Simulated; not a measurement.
An input for NaTi₂P₃O₁₂

```yaml
crystal:
  lattice:
    - [4.3083859384, 2.4874477813, 7.3405131597]
    - [-4.3083859384, 2.4874477813, 7.3405131597]
    - [0.0, -4.9748955626, 7.3405131597]
  atoms:
    - { symbol: Na, position: [0.0, 0.0, 0.0] }
    - { symbol: Na, position: [0.5, 0.5, 0.5] }
    - { symbol: Ti, position: [0.355408, 0.355408, 0.355408] }
    - { symbol: Ti, position: [0.144592, 0.144592, 0.144592] }
    - { symbol: Ti, position: [0.855408, 0.855408, 0.855408] }
    - { symbol: Ti, position: [0.644592, 0.644592, 0.644592] }
    - { symbol: P, position: [0.75, 0.03721, 0.46279] }
    - { symbol: P, position: [0.46279, 0.75, 0.03721] }
    - { symbol: P, position: [0.25, 0.96279, 0.53721] }
    - { symbol: P, position: [0.53721, 0.25, 0.96279] }
    - { symbol: P, position: [0.03721, 0.46279, 0.75] }
    - { symbol: P, position: [0.96279, 0.53721, 0.25] }
    - { symbol: O, position: [0.779951, 0.560332, 0.422992] }
    - { symbol: O, position: [0.422992, 0.779951, 0.560332] }
    - { symbol: O, position: [0.560332, 0.422992, 0.779951] }
    - { symbol: O, position: [0.939668, 0.720049, 0.077008] }
    - { symbol: O, position: [0.077008, 0.939668, 0.720049] }
    - { symbol: O, position: [0.720049, 0.077008, 0.939668] }
    - { symbol: O, position: [0.220049, 0.439668, 0.577008] }
    - { symbol: O, position: [0.577008, 0.220049, 0.439668] }
    - { symbol: O, position: [0.439668, 0.577008, 0.220049] }
    - { symbol: O, position: [0.060332, 0.279951, 0.922992] }
    - { symbol: O, position: [0.922992, 0.060332, 0.279951] }
    - { symbol: O, position: [0.279951, 0.922992, 0.060332] }
    - { symbol: O, position: [0.367642, 0.213519, 0.99703] }
    - { symbol: O, position: [0.213519, 0.99703, 0.367642] }
    - { symbol: O, position: [0.99703, 0.367642, 0.213519] }
    - { symbol: O, position: [0.50297, 0.286481, 0.132358] }
    - { symbol: O, position: [0.286481, 0.132358, 0.50297] }
    - { symbol: O, position: [0.132358, 0.50297, 0.286481] }
    - { symbol: O, position: [0.632358, 0.786481, 0.00297] }
    - { symbol: O, position: [0.786481, 0.00297, 0.632358] }
    - { symbol: O, position: [0.00297, 0.632358, 0.786481] }
    - { symbol: O, position: [0.49703, 0.713519, 0.867642] }
    - { symbol: O, position: [0.713519, 0.867642, 0.49703] }
    - { symbol: O, position: [0.867642, 0.49703, 0.713519] }
kpoints:
  mp_grid: { grid: [3, 3, 3] }
scf:
  max_iter: 80
hamiltonian:
  xc: pbe
  pseudopotentials: { kind: paw }
output:
  forces: true
  stress: true
  populations: true
  efg:
    quadrupole_moments_barn: { Na: 0.104, Ti: 0.247, O: -0.02558 }
    contact_densities: true
```

```sh
dft run input.yaml --threads 1 --pin off --max-ram 2560MiB --backend cpu --events-out ev --progress --plain --runs-dir out
```

**Question.** Does this calculation finish, and if not, why?

**Answer.** The input was rejected before any iteration. The input holds no occupation method. The program says:

```
Error: YAML parse error: `scf.occupations.method` is required: fixed only where the cell keeps a band gap throughout the run, explicit beside scf.occupations.values (under evaluate: without them), else a smearing such as fermi_dirac (scf.occupations.width is optional; its entry in the input reference gives the default)
```

Against a sound input the change was `scf.occupations`: {method: fermi_dirac, width: 0.02} → not typed; `scf.max_iter`: not typed → 80.

With the sound settings the run converges and gives V_zz (10²¹ V/m²) Na -0.99 (η 0.00), Ti 0.030 (η 0.00), P 1.02 (η 0.19), O13 9.67 (η 0.24), O25 9.78 (η 0.07); a site carries the number of its first atom in the input.
